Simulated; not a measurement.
**Stability of a relaxed cell of Zn₂In₂S₅**

Atoms and cell were relaxed at zero pressure (3.3 % in volume from the start). The relaxed cell:

```
S In Zn
1.0
     3.92181    0.00000    0.00000
    -1.96090    3.39639    0.00000
    -1.96090    1.13213   15.47831
S In Zn
5 2 2
Direct
  0.61264 0.38736 0.83791
  0.46872 0.53128 0.40617
  0.74199 0.25801 0.22598
  0.00753 0.99247 0.02260
  0.86936 0.13064 0.60807
  0.10322 0.89678 0.30966
  0.92361 0.07639 0.77083
  0.68769 0.31231 0.06306
  0.51724 0.48276 0.55172
```

Space group R3m (No. 160); conventional cell a = 3.922 Å, b = 3.922 Å, c = 46.435 Å, α = 90.00°, β = 90.00°, γ = 120.00°.

Method: PBE, PAW datasets, plane waves to 420 eV, 5×5×5 Γ-centred mesh, fermi-dirac occupations of width 0.100 eV. Spin: none; no U, no spin-orbit coupling.

Task: What is its formation energy?

Result: -0.604 eV an atom at 0 K against the elements' lowest computed crystals and the free molecules of gases, with no empirical correction.

Task: Does it lie on the convex hull?

Result: Among the phases that we computed and relaxed alike, the lowest mixture with other formulas is 22 % ZnS + 78 % ZnIn2S4 (shares of atoms). The cell lies 76 meV an atom above it, so it would gain by splitting into them.

The start was: a database entry at a slightly scaled volume.

Caveats: differences under 20 meV an atom lie within the error of meshes and cutoff; the k mesh is coarse if the cell is a metal; the relaxation keeps the start's symmetry, so a distorted cell may lie lower; a metal without spin among anions, where moments or a distortion may lower the energy; no dispersion correction, which matters between weakly bound layers.

The run behind this (9 atoms in its input) took 2.1 min of wall time on 2 threads (processor not recorded). Launch command: `dft run input.yaml --threads 2 --pin off --max-ram 3584MiB --backend cpu --events-out ev --progress --plain --runs-dir out`. The program was a development build.
